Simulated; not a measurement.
Crystal: Ga2O3.

```
Ga O
1.0
     2.31792    1.25813    4.47427
    -2.55099    1.42870    4.54915
     0.03118   -3.00436    4.61371
Ga O
4 6
Direct
  0.35532 0.35765 0.35486
  0.14258 0.14427 0.14809
  0.64685 0.64193 0.64522
  0.85929 0.85231 0.85450
  0.55159 0.94818 0.25058
  0.24989 0.55250 0.94857
  0.94469 0.25449 0.54970
  0.44761 0.05485 0.74695
  0.74922 0.44350 0.05594
  0.05295 0.75033 0.44558
```

The cell isn't the ideal one: cell sheared at random, sigma 0.03, atoms nudged by 0.01 Å.

Base run:

| Item | Value |
| --- | --- |
| Program | unnamed code |
| Functional | r2SCAN |
| Potentials or basis | built-in PAW |
| Cutoff | 500 eV (not typed: the program's choice for these potentials) |
| k mesh | 7 × 7 × 6 |
| Occupations | fermi-dirac, width 0.05 eV |
| Spin | no spin polarisation |

Its results: band gap on the k mesh 3.35 eV, indirect (least direct gap 3.54 eV); pressure 2.8 GPa; largest force 0.983 eV/Å.

Problem. The run is repeated on the same cell with these changes: functional from r2SCAN to PBEsol; cutoff from 500 eV (not typed: the program's choice for these potentials) to 420 eV (not typed: the program's choice for these potentials). What comes out?

Solution. Band gap on the k mesh 2.59 eV, indirect (least direct gap 2.78 eV); pressure 4.3 GPa; largest force 0.951 eV/Å.

r2SCAN gives the wider gap, since meta-GGAs in the generalised Kohn-Sham scheme recover part of the derivative discontinuity.

Caveats: odd divisions of the mesh miss points on the zone boundary, where band edges often lie, so the gap on the mesh can be too wide; the PAW data sets come from PBE, with cores solved anew for the run's functional, which leaves a small shift of forces and pressure.

A k mesh can miss the band edges.

Run times: of two timed runs behind this (inputs of 10 atoms), the shorter took 2 min of wall time and the longer 3 min, on 4 threads of Arm Neoverse V2. Launch command: `dft run input.yaml --threads 4 --pin off --max-ram 11264MiB --backend cpu --events-out ev --progress --plain --runs-dir out`. The hosts were shared, and the program was a development build.
